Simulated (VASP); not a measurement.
# CsI (Fm-3m) in VASP: further runs

One crystal, CsI, is run at these levels: PBEsol; tasks: single point.

Program: VASP 6.6.1. These are calculated values, not measurements. Logs are shortened: lines on timing, memory, paths and dates and some standing lists are left out, and cuts for length are marked.

### 1 The crystal as given

It takes space group Fm-3m (No. 225, cubic). The conventional cell has a = 7.810 Å, b = 7.810 Å, c = 7.810 Å, α = 90.00°, β = 90.00°, γ = 90.00°. Cs (site symmetry m-3m) has 6 I at 3.91 Å as nearest neighbours. I (site symmetry m-3m) is surrounded by 6 Cs at 3.91 Å.

The cell comes from a database or a generator and needn't be the stable form of this composition.

### 2 Single point, PBEsol

File INCAR:

```
SYSTEM = CsI
  PREC = Accurate
  ENCUT = 550
  EDIFF = 1E-6
  ISMEAR = 0
  SIGMA = 0.05
  LREAL = .False.
  LASPH = .True.
  NELM = 60
  ALGO = Normal
  ISIF = 2
  LWAVE = .False.
  LCHARG = .True.
  GGA = PS
  LELF = .True.
  LVHAR = .True.
```

File KPOINTS:

```
Automatic mesh
0
Gamma
  6 6 6
  0 0 0
```

File POSCAR:

```
CsI
1.0
    0.0000000000      3.9050812520      3.9050812520
    3.9050812520      0.0000000000      3.9050812520
    3.9050812520      3.9050812520      0.0000000000
Cs I
1 1
Cartesian
    0.0000000000      0.0000000000      0.0000000000
    3.9050812520      3.9050812520      3.9050812520
```

Potentials or basis: VASP PAW PBE potentials, release 64 (Cs_sv_GW, I_GW).

The run is started by

```sh
$ cat potpaw_PBE.64/Cs_sv_GW/POTCAR potpaw_PBE.64/I_GW/POTCAR > POTCAR
$ mpirun -np 1 vasp_std > vasp.out
```

OUTCAR:

```text
SYSTEM = CsI
   PREC = Accurate
   ENCUT = 550
   EDIFF = 1E-6
   ISMEAR = 0
   LREAL = .False.
   LASPH = .True.
   NELM = 60
   ISIF = 2
   GGA = PS

 ion  position               nearest neighbor table
   1  0.000  0.000  0.000-
   2  0.500  0.500  0.500-

  LATTYP: Found a face centered cubic cell.
 ALAT       =     7.8101625040

  Lattice vectors:

 A1 = (   0.0000000000,   3.9050812520,   3.9050812520)
 A2 = (   3.9050812520,   0.0000000000,   3.9050812520)
 A3 = (   3.9050812520,   3.9050812520,   0.0000000000)

Analysis of symmetry for initial positions (statically):
=====================================================================
 Subroutine PRICEL returns:
 Original cell was already a primitive cell.

 Routine SETGRP: Setting up the symmetry group for a
 face centered cubic supercell.

 Subroutine GETGRP returns: Found 48 space group operations
 (whereof 48 operations were pure point group operations)
 out of a pool of 48 trial point group operations.

The static configuration has the point symmetry O_h .

Analysis of symmetry for dynamics (positions and initial velocities):
=====================================================================
 Subroutine PRICEL returns:
 Original cell was already a primitive cell.

 Routine SETGRP: Setting up the symmetry group for a
 face centered cubic supercell.

 Subroutine GETGRP returns: Found 48 space group operations
 (whereof 48 operations were pure point group operations)
 out of a pool of 48 trial point group operations.

The dynamic configuration has the point symmetry O_h .

 Subroutine INISYM returns: Found 48 space group operations
 (whereof 48 operations are pure point group operations),
 and found     1 'primitive' translations

----------------------------------------------------------------------------------------

                                     Primitive cell

  volume of cell :     119.1023

  direct lattice vectors                    reciprocal lattice vectors
     0.000000000  3.905081252  3.905081252    -0.128038309  0.128038309  0.128038309
     3.905081252  0.000000000  3.905081252     0.128038309 -0.128038309  0.128038309
     3.905081252  3.905081252  0.000000000     0.128038309  0.128038309 -0.128038309

  length of vectors
     5.522618869  5.522618869  5.522618869     0.221768856  0.221768856  0.221768856

  position of ions in fractional coordinates (direct lattice)
     0.000000000  0.000000000  0.000000000
     0.500000000  0.500000000  0.500000000

  ion indices of the primitive-cell ions
   primitive index   ion index
                 1           1
                 2           2

----------------------------------------------------------------------------------------

 KPOINTS: Automatic mesh

Automatic generation of k-mesh.
 Grid dimensions read from file:
 generate k-points for:    6    6    6

 Generating k-lattice:

  Cartesian coordinates                     Fractional coordinates (reciprocal lattice)
    -0.021339718  0.021339718  0.021339718     0.166666667  0.000000000  0.000000000
     0.021339718 -0.021339718  0.021339718     0.000000000  0.166666667  0.000000000
     0.021339718  0.021339718 -0.021339718     0.000000000  0.000000000  0.166666667

  Length of vectors
     0.036961476  0.036961476  0.036961476

  Shift w.r.t. Gamma in fractional coordinates (k-lattice)
     0.000000000  0.000000000  0.000000000

 Subroutine IBZKPT returns following result:
 ===========================================

 Found     16 irreducible k-points:

 Following reciprocal coordinates:
            Coordinates               Weight
  0.000000  0.000000  0.000000      1.000000
  0.166667  0.000000  0.000000      8.000000
  0.333333  0.000000  0.000000      8.000000
  0.500000  0.000000  0.000000      4.000000
  0.166667  0.166667  0.000000      6.000000
  0.333333  0.166667  0.000000     24.000000
[... 8 lines left out ...]
 -0.333333  0.333333  0.166667     24.000000
 -0.333333  0.500000  0.166667     12.000000
   k-points           NKPTS =     16   k-points in BZ     NKDIM =     16   number of bands    NBANDS=     12
   number of dos      NEDOS =    301   number of ions     NIONS =      2
   total plane-waves  NPLWV =  74088
   dimension x,y,z NGX =    42 NGY =   42 NGZ =   42
   dimension x,y,z NGXF=    84 NGYF=   84 NGZF=   84
   ions per type =               1   1
   NGX,Y,Z   is equivalent  to a cutoff of  12.64, 12.64, 12.64 a.u.
   NGXF,Y,Z  is equivalent  to a cutoff of  25.29, 25.29, 25.29 a.u.
 SYSTEM =  CsI
   PREC   = accura    normal or accurate (medium, high low for compatibility)
   ISTART =      0    job   : 0-new  1-cont  2-samecut
   ICHARG =      2    charge: 1-file 2-atom 10-const
   ISPIN  =      1    spin polarized calculation?
   LNONCOLLINEAR =      F non collinear calculations
   LSORBIT =      F    spin-orbit coupling
   LASPH  =      T    aspherical Exc in radial PAW
   ENCUT  =  550.0 eV  40.42 Ry    6.36 a.u.  10.56 10.56 10.56*2*pi/ulx,y,z
   NELM   =     60;   NELMIN=  2; NELMDL= -5     # of ELM steps
   EDIFF  = 0.1E-05   stopping-criterion for ELM
   LREAL  =      F    real-space projection
   EDIFFG = 0.1E-04   stopping-criterion for IOM
   NSW    =      0    number of steps for IOM
   IBRION =     -1    ionic relax: 0-MD 1-quasi-New 2-CG
   NFREE  =      0    steps in history (QN), initial steepest desc. (CG)
   ISIF   =      2    stress and relaxation
   ISYM   =      2    0-nonsym 1-usesym 2-fastsym
   POTIM  = 0.5000    time-step for ionic-motion
   TEBEG  =    0.0;   TEEND  =   0.0 temperature during run
   PSTRESS=    0.0 pullay stress
   NELECT =      16.0000    total number of electrons
   NUPDOWN=      -1.0000    fix difference up-down
   EMIN   =  10.00;   EMAX   =-10.00  energy-range for DOS
   EFERMI =   0.00;   METHOD = LEGACY
   ISMEAR =     0;   SIGMA  =   0.05  broadening in eV -4-tet -1-fermi 0-gaus
   EFERMI_NEDOS =   21; number of points for ismear=-14 and -15
   IALGO  =     38    algorithm
   IMIX   =      4    mixing-type and parameters
     AMIX     =   0.40;   BMIX     =  1.00
     AMIX_MAG =   1.60;   BMIX_MAG =  1.00
  volume/ion in A,a.u.               =      59.55       401.87
  Fermi-wavevector in a.u.,A,eV,Ry     =   0.838445  1.584432  9.564767  0.702991
  Thomas-Fermi vector in A             =   1.952501
   LORBIT       =      0    0 simple, 1 ext, 2 COOP (PROOUT), +10 PAW based schemes
   GGA     = PS    functional components
   LHFCALC =     F    Hartree Fock is set to
   AEXX    =    0.0000 exact exchange contribution
   IVDW    =     0    specifies the selected vdW correction
   LEPSILON=     F    determine dielectric tensor
   LRPA    =     F    only Hartree local field effects (RPA)
 non-spin polarized calculation
 Gauss-broadening in eV      SIGMA  =   0.05
  energy-cutoff  :      550.00
  volume of cell :      119.10
 maximum number of plane-waves:      3515
   NGX = 21   NGY = 21   NGZ = 21

 number of electron      15.9999999 magnetization

 Free energy of the ion-electron system (eV)
  ---------------------------------------------------
  ext. energy  EPLUGINS =         0.00000000
  ---------------------------------------------------
  free energy    TOTEN  =        -7.42555547 eV

  energy without entropy =       -7.42555547  energy(sigma->0) =       -7.42555547

 E-fermi :  -0.0634     XC(G=0):  -6.8717

 val. band max:       -0.3273135683   @ k =   0.0000   0.0000   0.0000
 cond. band min:       3.4531384277   @ k =   0.0000   0.0000   0.0000
 fundamental gap:      3.7804519960
 Fermi energy:        -0.0633537147

 k-point     1 :       0.0000    0.0000    0.0000
  band No.  band energies     occupation
      1     -20.2562      2.00000
      2     -10.5435      2.00000
      3      -7.0376      2.00000
      4      -7.0376      2.00000
      5      -7.0376      2.00000
      6      -0.3273      2.00000
      7      -0.3273      2.00000
      8      -0.3273      2.00000
      9       3.4531      0.00000
     10       5.2997      0.00000
     11       5.2997      0.00000
     12       5.2997      0.00000

 k-point     2 :       0.1667    0.0000    0.0000
  band No.  band energies     occupation
      1     -20.2544      2.00000
      2     -10.5530      2.00000
      3      -7.0385      2.00000
      4      -7.0385      2.00000
      5      -7.0278      2.00000
      6      -0.5666      2.00000
      7      -0.4161      2.00000
      8      -0.4161      2.00000
      9       3.9828      0.00000
     10       5.2600      0.00000
     11       5.5542      0.00000
     12       5.5542      0.00000

 k-point     3 :       0.3333    0.0000    0.0000
  band No.  band energies     occupation
      1     -20.2506      2.00000
      2     -10.5718      2.00000
      3      -7.0402      2.00000
      4      -7.0402      2.00000
      5      -7.0084      2.00000
      6      -0.9497      2.00000
      7      -0.5801      2.00000
      8      -0.5801      2.00000
      9       4.9890      0.00000
     10       5.5424      0.00000
     11       6.2661      0.00000
     12       6.2661      0.00000

 k-point     4 :       0.5000    0.0000    0.0000
  band No.  band energies     occupation
      1     -20.2487      2.00000
      2     -10.5811      2.00000
      3      -7.0411      2.00000
      4      -7.0411      2.00000
      5      -6.9988      2.00000
      6      -1.1115      2.00000
      7      -0.6563      2.00000
      8      -0.6563      2.00000
      9       5.4254      0.00000
     10       5.9522      0.00000
     11       6.9990      0.00000
     12       6.9990      0.00000

 k-point     5 :       0.1667    0.1667    0.0000
  band No.  band energies     occupation
      1     -20.2538      2.00000
      2     -10.5511      2.00000
      3      -7.0537      2.00000
      4      -7.0537      2.00000
      5      -7.0155      2.00000
      6      -0.6835      2.00000
      7      -0.3650      2.00000
      8      -0.3650      2.00000
      9       4.0285      0.00000
     10       4.8710      0.00000
     11       5.8480      0.00000
     12       5.8480      0.00000
[... 108 lines left out ...]
      1     -20.2466      2.00000
      2     -10.5126      2.00000
      3      -7.2004      2.00000
      4      -7.1030      2.00000
      5      -7.1030      2.00000
      6      -0.6242      2.00000
      7      -0.4250      2.00000
      8      -0.4250      2.00000
      9       4.0957      0.00000
     10       5.4535      0.00000
     11       6.6262      0.00000
     12       6.9728      0.00000

 k-point    14 :       0.5000    0.3333    0.1667
  band No.  band energies     occupation
      1     -20.2483      2.00000
      2     -10.5492      2.00000
      3      -7.1088      2.00000
      4      -7.0858      2.00000
      5      -7.0322      2.00000
      6      -0.8594      2.00000
      7      -0.6026      2.00000
      8      -0.4763      2.00000
      9       4.8507      0.00000
     10       5.3627      0.00000
     11       6.5856      0.00000
     12       7.0111      0.00000

 k-point    15 :      -0.3333    0.3333    0.1667
  band No.  band energies     occupation
      1     -20.2471      2.00000
      2     -10.5452      2.00000
      3      -7.1248      2.00000
      4      -7.1181      2.00000
      5      -7.0211      2.00000
      6      -0.8352      2.00000
      7      -0.5859      2.00000
      8      -0.5762      2.00000
      9       5.3433      0.00000
     10       5.4631      0.00000
     11       6.5440      0.00000
     12       6.5622      0.00000

 k-point    16 :      -0.3333    0.5000    0.1667
  band No.  band energies     occupation
      1     -20.2465      2.00000
      2     -10.5279      2.00000
      3      -7.1760      2.00000
      4      -7.1273      2.00000
      5      -7.0414      2.00000
      6      -0.6732      2.00000
      7      -0.5923      2.00000
      8      -0.4953      2.00000
      9       4.6682      0.00000
     10       6.0098      0.00000
     11       6.0970      0.00000
     12       6.6443      0.00000

------------------------ aborting loop because EDIFF is reached ----------------------------------------

  FORCE on cell =-STRESS in cart. coord.  units (eV):
  Direction    XX          YY          ZZ          XY          YZ          ZX
  --------------------------------------------------------------------------------------
  -------------------------------------------------------------------------------------
  Total       -0.4240541     -0.4240541     -0.4240541      0.0000000      0.0000000      0.0000000
  in kB       -5.7044220     -5.7044220     -5.7044220      0.0000000      0.0000000      0.0000000
  external PRESSURE =      -5.7044220 kB  Pullay stress =       0.0000000 kB

 VOLUME and BASIS-vectors are now :
 -----------------------------------------------------------------------------
  energy-cutoff  :      550.00
  volume of cell :      119.10
      direct lattice vectors                 reciprocal lattice vectors
     0.000000000  3.905081252  3.905081252    -0.128038309  0.128038309  0.128038309
     3.905081252  0.000000000  3.905081252     0.128038309 -0.128038309  0.128038309
     3.905081252  3.905081252  0.000000000     0.128038309  0.128038309 -0.128038309

 POSITION                                       TOTAL-FORCE (eV/Angst)
 -----------------------------------------------------------------------------------
      0.00000      0.00000      0.00000        -0.000000      0.000000     -0.000000
      3.90508      3.90508      3.90508         0.000000     -0.000000      0.000000
 -----------------------------------------------------------------------------------
    total drift:                               -0.000000     -0.000000     -0.000000

  FREE ENERGIE OF THE ION-ELECTRON SYSTEM (eV)
  ---------------------------------------------------
  free  energy   TOTEN  =        -7.4255554723 eV

  energy  without entropy=       -7.4255554723  energy(sigma->0) =       -7.42555547
```

Wall time 36 s (1 thread of Intel Xeon Platinum 8488C (Sapphire Rapids), shared host); peak memory 0.27 GiB.

Results:

```
Free energy            : -7.4256 eV
Pressure               : -0.6 GPa
Band gap on the k mesh : 3.78 eV, direct
```

Caveat: the PAW data sets were made with another functional, which shifts forces and pressure a little; spin-orbit coupling is left out, which moves the levels of the heavy elements.

### 3 Single point, PBEsol

File run.py:

```python
from ase.calculators.vasp import Vasp
from ase.dft.bandgap import bandgap
from ase.io import read

atoms = read('CsI.xyz')
calc = Vasp(
    directory='calc',
    xc='pbesol',
    pp='PBE',
    setups='gw',
    prec='Accurate',
    encut=550,
    ediff=1e-06,
    ismear=0,
    sigma=0.05,
    lreal=False,
    lasph=True,
    nelm=100,
    algo='Fast',
    isif=2,
    lwave=False,
    lcharg=False,
    kpts=[6, 6, 6],
    gamma=True,
    nbands=15,
)
atoms.calc = calc

print('energy (eV):', atoms.get_potential_energy())
print('free energy (eV):', atoms.get_potential_energy(force_consistent=True))
print('forces (eV/A):')
print(atoms.get_forces())
print('stress (eV/A^3, Voigt):', atoms.get_stress())
print('Fermi level (eV):', calc.get_fermi_level())
gap, top, bottom = bandgap(calc)
print('band gap (eV):', gap, 'from (spin, k, band)', top, 'to', bottom)
```

File CsI.xyz:

```xyz
2
Lattice="0.0000000000 3.9050812520 3.9050812520 3.9050812520 0.0000000000 3.9050812520 3.9050812520 3.9050812520 0.0000000000" Properties=species:S:1:pos:R:3 pbc="T T T"
Cs     0.0000000000      0.0000000000      0.0000000000
I      3.9050812520      3.9050812520      3.9050812520
```

Potentials or basis: VASP PAW PBE potentials, release 64 (Cs_sv_GW, I_GW).

The run is started by

```sh
$ python run.py
```

Run time: 54 s. Hardware: 1 thread of Intel Xeon Platinum 8488C (Sapphire Rapids), shared host; peak memory 0.28 GiB.

The run converged. Its results:

| Quantity | Value |
| --- | --- |
| Free energy | -7.4256 eV |
| Pressure | -0.6 GPa |
| Band gap on the k mesh | 3.78 eV, direct |

Levels at points of the mesh, in eV from the valence-band top:
```tsv
k point	band 6	band 7	band 8	band 9	band 10	band 11
(0.00, 0.00, 0.00)	0.00	0.00	0.00	3.78	5.63	5.63
(0.50, 0.00, 0.00)	-0.78	-0.33	-0.33	5.75	6.28	7.33
(0.50, 0.50, 0.00)	-0.30	-0.10	-0.10	4.42	5.78	6.95
```

Caveat: the PAW data sets were made with another functional, which shifts forces and pressure a little; spin-orbit coupling is left out, which moves the levels of the heavy elements. Expect the measured gap to be larger: semilocal functionals such as PBEsol lack the derivative discontinuity.
